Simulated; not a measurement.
# CoCN (R3m): notebook

The runs below take CoCN through projected density of states, with PBE, PBE+U.

Everything below comes from runs of the program. Logs are shortened: lines on timing, memory, paths and dates and some standing lists are left out, and cuts for length are marked.

**1. Starting point**

The structure is trigonal, space group R3m (No. 160). Conventional cell: a = 2.804 Å, b = 2.804 Å, c = 10.821 Å, α = 90.00°, β = 90.00°, γ = 120.00°. Co (site symmetry 3m) has 3 N at 1.99 Å and 3 C at 2.00 Å as nearest neighbours. Around N (site symmetry 3m) lie 1 C at 1.27 Å. C (site symmetry 3m) is surrounded by 1 N at 1.27 Å.

The cell comes from a database or a generator and needn't be the stable form of this composition.

**2. Projected density of states, PBE, collinear spin, ferromagnetic start**

input.yaml reads:

```yaml
crystal:
  lattice:
    - [1.40198823, 0.809438282, 3.6070378002]
    - [-1.40198823, 0.809438282, 3.6070378002]
    - [0.0, -1.618876564, 3.6070378002]
  atoms:
    - { symbol: Co, position: [0.002505, 0.002505, 0.002505], spin: 2.0 }
    - { symbol: "N", position: [0.561834, 0.561834, 0.561834] }
    - { symbol: C, position: [0.44487767, 0.44487767, 0.44487767] }
hamiltonian:
  xc: pbe
  pseudopotentials: { kind: paw }
magnetization:
  spin_polarized: true
kpoints:
  mp_grid: { grid: [11, 11, 11] }
scf:
  occupations: { method: fermi_dirac, width: 0.05 }
  n_extra_bands: 7
output:
  forces: true
  stress: true
  eigenvalues: true
  dos: { projected: true, de: 0.05, nscf_kmesh: { grid: [17, 17, 17] } }
```

Potentials or basis: built-in PAW.

The run is started by

```bash
dft run input.yaml --threads 2 --pin off --max-ram 5632MiB --backend cpu --events-out ev --progress --plain --runs-dir out
```

Output:

```text
Warning: RAYON_NUM_THREADS=2 ignored (pool sized by the plan → 2); use --threads N
scf.n_extra_bands = 7 over 13 filled bands (N_el = 26.0): the run solves 20 bands
Engine: dft, aarch64-unknown-linux-gnu
Pseudopotentials: kind: paw
Pseudopotential: Co, paw, valence charge 17, recommended cutoff 420 eV (normal), Co.paw
Pseudopotential: N, paw, valence charge 5, recommended cutoff 420 eV (normal), N.paw
Pseudopotential: C, paw, valence charge 4, recommended cutoff 420 eV (normal), C.paw
Functional definition: PBE
  parameter kappa = 0.804
  parameter beta = 0.06672455060314922
  exchange = pbe_x(kappa = kappa, mu = beta*pi^2/3)
  correlation = pbe_c(beta = beta)
Crystal: 3 atoms, lattice volume = 24.560 Å³
Basis set: ecut = 420 eV, 499 PW (Γ), exchange–correlation on 54×54×54 points (8 copies of the dense FFT grid, shifted against one another)
Bands: 20, of which v1, the nominal top of the filled ones, is band 13 counted from 1 (12 counted from 0)
Symmetry: 6 space group operations
Space group: R3m (ITA 160), of the structure as read, at distance tolerance 2.9e-5 Å
Magnetic group: BNS 160.65 (UNI 1295), of the structure as read, at distance tolerance 2.9e-5 Å
k-points: 146 of 1331 (time reversal used)
Non-local potential: Co, projectors of the file, l = 0: 3, l = 1: 2, l = 2: 3, l = 3: 1
Non-local potential: N, projectors of the file, l = 0: 2, l = 1: 2, l = 2: 1
Non-local potential: C, projectors of the file, l = 0: 2, l = 1: 2, l = 2: 1
PAW form: soft (Blöchl's): semilocal exchange-correlation on the pseudo side does not see the compensation charge
PAW one-centre angular grid: Co, 590 points (default); XC on 64 Gauss nodes
PAW one-centre angular grid: N, 110 points (default); XC on 64 Gauss nodes
PAW one-centre angular grid: C, 110 points (default); XC on 64 Gauss nodes
Initial density: superposition of atomic densities (chi_scale 0.1, normalization cell, long waves kept (reshape's long-wave potential 0.02 eV rms))
Starting moments: Σ|m| = 2 μB on 1 of 3 sites
[... 15 lines left out ...]
SCF iter  12: F=—  HF=-5759.990755 eV  |F-HF|=—  |Δ(HF+E_count)|=   1.36e-9  Δρ=2.45e-6 (↑2.22e-6 ↓2.45e-6)  dr2=4.03e-9  dr2_m=2.21e-10  M=0.000 μB ∫|m|=0.000 μB  β_m=0.86  ethr=1.07e-11  ⟨swp⟩=2.0  Hψ=8667  notcnv=0  defer=476
SCF iter  13: F=—  HF=-5759.990755 eV  |F-HF|=—  |Δ(HF+E_count)|=  2.11e-10  Δρ=1.58e-6 (↑1.58e-6 ↓1.25e-6)  dr2=1.73e-9  dr2_m=2.71e-11  M=0.000 μB ∫|m|=0.000 μB  β_m=0.80  ethr=1.07e-11  ⟨swp⟩=6.6  Hψ=21741  notcnv=0
SCF iter  14: F=-5759.990755 eV  HF=-5759.990755 eV  |F-HF|=2.73e-11  |Δ(HF+E_count)|=  1.67e-10  Δρ=2.91e-7 (↑2.91e-7 ↓1.61e-7)  dr2=3.38e-11  dr2_m=4.77e-12  M=0.000 μB ∫|m|=0.000 μB  ethr=6.66e-12  ⟨swp⟩=2.0  Hψ=9932  notcnv=0
SCF 1 converged in 14 iterations: F = -5759.990755 eV  dr2 = 3.38e-11
WARN: the starting moments were not kept: the SCF closed with an absolute magnetisation of 2.0e-6 μB, where they sum to 2 μB in size (1 site). That is at most 0.1 of that sum. Measured as dr2_m measures the in/out step, that magnetisation stands 2.2e-12 eV from none, at or under the dr2_threshold of 1.0e-7 eV: it is no larger than a step whose dr2_m would equal this threshold. The system may hold no moment; this SCF shows only that its start led to no more than that. To try another start: raise the starting moments (crystal.atoms[].spin, magnetization.per_species, magnetization.initial_magnetization, or on a non-collinear deck that types none of these the spinor_matrix: blocks that start its atoms; where the total moment is fixed, keep their sum and leave initial_magnetization as it is; typed ones take the place of any that the run laid by itself, positive ones on a crystal's lanthanoids without a Hubbard term where scf.initial_density.shell_occupations: [] is typed) or, if the notice of its spin-set hold's release reads "site moments contracting" or "site moments show no strong build", lengthen the hold (scf.mixing.spin_hold: { on: { confirm: 4 } }). Each may lead to a state that holds a moment. A second SCF, from the converged charge density, with the starting moments and any scf.initial_density.shell_occupations laid on it anew, would have followed, and was not run: the deck does not ask for one (magnetization.retry_lost_moments is false, the default). To let it run, set magnetization.retry_lost_moments: true and run the deck again, where that key's refused combinations let it; where memory then withholds it, that run's warning says so.
NSCF: frozen V_eff on 489 k-points
SCF converged after 14 iterations
Magnetization: 0.0000 μB (13.0000 up, 13.0000 down)
Absolute magnetization: 0.0000 μB (∫|ρ↑−ρ↓|, with the PAW one-centre terms)
Spin contamination: 0.0000 ħ² per cell (⟨S²⟩ above its minimum at these occupations)
Per-site moments (μB) at R_I (Å): [(-5.251087868813079e-7, 0.8218873767770645), (5.437583104362105e-7, 0.522059055312298), (-1.4611895199276115e-7, 0.522059055312298)]
Free energy (F): -5759.990755 eV
Harris-Foulkes:  -5759.990755 eV  (|F-HF|=2.73e-11)
Internal energy: -5759.982841 eV  (E = F + TS)
E sigma→0 (E₀):  -5759.986798 eV
Entropy (-TS):   -0.007914 eV (-2.638 meV/atom)
Fermi energy:    13.716114 eV
--- Per-component energies (eV) ---
  E_band       = -290.218730
  E_kinetic    = 671.957815
  E_local      = -3711.010303  (includes V_loc(G=0)·N_el)
  E_nonlocal   = 527.908696
  E_hartree    = 1535.879934
  E_xc         = -265.753379
  E_vxc        = -339.369984  (∫ρ·V_xc dr)
  E_paw        = -1740.198489  (= ΣΔE_a)
  E_vpaw       = -511.464693  (= ΣTr[D̂ρ^β])
  E_aug_tail   = 0.000199  (compensation charges beyond the density's cutoff)
  E_ewald      = -2778.767313
  E_smearing   = -0.007914  (= −TS)
  E_closure    = 0.000000  (closes the sum)
  Σ components = -5759.990755   (vs F -5759.990755, Δ=0.00e0)
--- Forces (eV/Å), atoms counted from 1 ---
  atom   1  Co    -0.00000000    -0.00000000     0.00907905
  atom   2  N      0.00000000    -0.00000000     0.02848024
  atom   3  C     -0.00000000     0.00000000    -0.03756892
  max |Σ_I F_I| component: 9.63e-6 eV/Å
--- Stress (GPa, compression-positive) ---
       -0.915097       0.000000       0.000000
        0.000000      -0.915097      -0.000000
        0.000000      -0.000000      -1.417767
  P = ⅓ Tr σ = -1.0827 GPa (-10.827 kbar)
--- Band table (eV; the first three rows and the last of 292) ---
  k-point 0 ↑: bands = ["-81.4966", "-44.8035", "-44.8035", "-44.6979", "-5.8325", "4.4137", "5.1701", "10.2699", "10.2699", "11.4849", "11.4849", "12.2498", "12.3014", "12.3014", "20.1591", "20.1591", "23.8710", "24.6143", "28.1022", "32.4736"]
  k-point 1 ↑: bands = ["-81.4960", "-44.8095", "-44.8049", "-44.6970", "-5.7260", "4.3574", "5.2986", "10.1038", "10.1309", "10.9507", "11.3621", "12.2666", "12.6500", "12.7526", "19.7023", "19.8899", "24.1258", "25.1774", "27.9564", "30.5240"]
  k-point 2 ↑: bands = ["-81.4943", "-44.8258", "-44.8089", "-44.6947", "-5.4266", "4.2492", "5.5860", "9.1769", "9.6998", "10.8185", "11.4975", "12.3079", "13.2048", "13.2368", "18.6835", "19.1717", "24.7180", "26.1776", "27.6623", "28.6268"]
  k-point 145 ↓: bands = ["-81.4958", "-44.8095", "-44.8049", "-44.6985", "-5.2618", "1.2178", "8.5841", "8.8902", "9.4589", "11.7155", "12.1950", "12.2453", "14.3740", "14.4258", "18.1529", "18.3561", "21.3872", "25.8438", "28.8006", "29.4481"]
```

dos.tsv:

```text
# E-E_F[eV]	g_bin_mean(E)[states/eV]	N(E)	g_bin_mean_up(E)	g_bin_mean_dn(E)	N_up(E)	N_dn(E)
# format = dft-dos/2
# fermi_ev = 13.711103
# fermi_mp_grid = 17 17 17
# fermi_mp_shift = 0 0 0
# nscf_kmesh_grid = 17 17 17
# nscf_kmesh_shift = 0 0 0
# tetrahedron_fermi_ev = 13.689396
# g_bin_mean(E): the states in a bin one row spacing wide, centred on E, divided by that spacing. States that the method places at a single energy (under output.dos.method: tetrahedron, those of a tetrahedron whose four corners have one energy) are counted whole in the row whose bin holds that energy (on the edge of two bins, in the lower row). The sum of g_bin_mean over a run of rows, times the row spacing, is the number of states from half a spacing under the first of them to half a spacing over the last (a plain sum, not the trapezoid rule).
-95.707751	0.000000e0	0.000000e0	0.000000e0	0.000000e0	0.000000e0	0.000000e0
-95.657751	0.000000e0	0.000000e0	0.000000e0	0.000000e0	0.000000e0	0.000000e0
-95.607751	0.000000e0	0.000000e0	0.000000e0	0.000000e0	0.000000e0	0.000000e0
-95.557751	0.000000e0	0.000000e0	0.000000e0	0.000000e0	0.000000e0	0.000000e0
-95.507751	0.000000e0	0.000000e0	0.000000e0	0.000000e0	0.000000e0	0.000000e0
-95.457751	0.000000e0	0.000000e0	0.000000e0	0.000000e0	0.000000e0	0.000000e0
[... 2293 lines left out ...]
19.242249	0.000000e0	4.000000e1	0.000000e0	0.000000e0	2.000000e1	2.000000e1
19.292249	0.000000e0	4.000000e1	0.000000e0	0.000000e0	2.000000e1	2.000000e1
```

Run time: 40 s. Hardware: 2 threads of Arm Neoverse V1, shared host; peak memory 0.45 GiB.

What came out:

```yaml
Free_energy: -5759.9908 eV
Pressure: -1.1 GPa
Largest_force: 0.038 eV/Å
Band_gap_on_the_k_mesh: none (metal or under the smearing width)
Net_moment: 0.00 μB per cell
Absolute_moment: 0.00 μB per cell
Density_of_states_at_the_Fermi_level: 0.84 states/eV per cell
```

Forces on the atoms (eV/Å):
```
Co   0.000  0.000  0.009
N    0.000  0.000  0.028
C    0.000  0.000 -0.038
```

Stress tensor (GPa, compression positive):
```
-0.92  0.00  0.00
 0.00 -0.92  0.00
 0.00  0.00 -1.42
```

Levels at points of the mesh, in eV from the Fermi level:
Spin up:
```
           k point  band 11  band 12  band 13  band 14  band 15  band 16
(0.00, 0.00, 0.00)    -2.23    -1.47    -1.41    -1.41     6.44     6.44
```
Spin down:
```tsv
k point	band 11	band 12	band 13	band 14	band 15	band 16
(0.00, 0.00, 0.00)	-2.23	-1.47	-1.41	-1.41	6.44	6.44
```

States per cell in windows of 1 eV (zero at the Fermi level; states under -8 eV left out):
```csv
from (eV),up,down,Co 3d up,Co 3d down,C 2p up,C 2p down,N 2p up,N 2p down
-8.0,0.51,0.51,0.06,0.06,0.15,0.15,0.24,0.24
-7.0,0.88,0.88,0.20,0.20,0.28,0.28,0.28,0.28
-6.0,0.71,0.71,0.17,0.17,0.20,0.20,0.30,0.30
-5.0,0.60,0.60,0.17,0.17,0.14,0.14,0.28,0.28
-4.0,0.31,0.31,0.17,0.17,0.05,0.05,0.08,0.08
-3.0,1.23,1.23,0.90,0.90,0.16,0.16,0.12,0.12
-2.0,1.32,1.32,1.09,1.09,0.10,0.10,0.09,0.09
-1.0,1.24,1.24,0.99,0.99,0.09,0.09,0.12,0.12
0.0,0.93,0.93,0.50,0.50,0.13,0.13,0.20,0.20
1.0,0.15,0.15,0.08,0.08,0.02,0.02,0.02,0.02
2.0,0.58,0.58,0.22,0.22,0.18,0.18,0.08,0.08
3.0,0.48,0.48,0.12,0.12,0.21,0.21,0.10,0.10
4.0,0.44,0.44,0.08,0.08,0.22,0.22,0.11,0.11
5.0,0.35,0.35,0.06,0.06,0.18,0.18,0.10,0.10
6.0,0.04,0.04,0.01,0.01,0.02,0.02,0.01,0.01
7.0,0.02,0.02,0.00,0.00,0.00,0.00,0.00,0.00
```

Caveat: the starting moments collapsed, and a magnetic state may lie lower; the pressure holds a Pulay correction of +0.6 GPa for the finite cutoff; the density of states is complete only up to the lowest level of the last band computed; the starting moments weren't kept. With open d or f shells a metallic result of PBE can be an artefact of self-interaction; +U or a hybrid may open a gap.

(Part 1 of 3 ends here.)
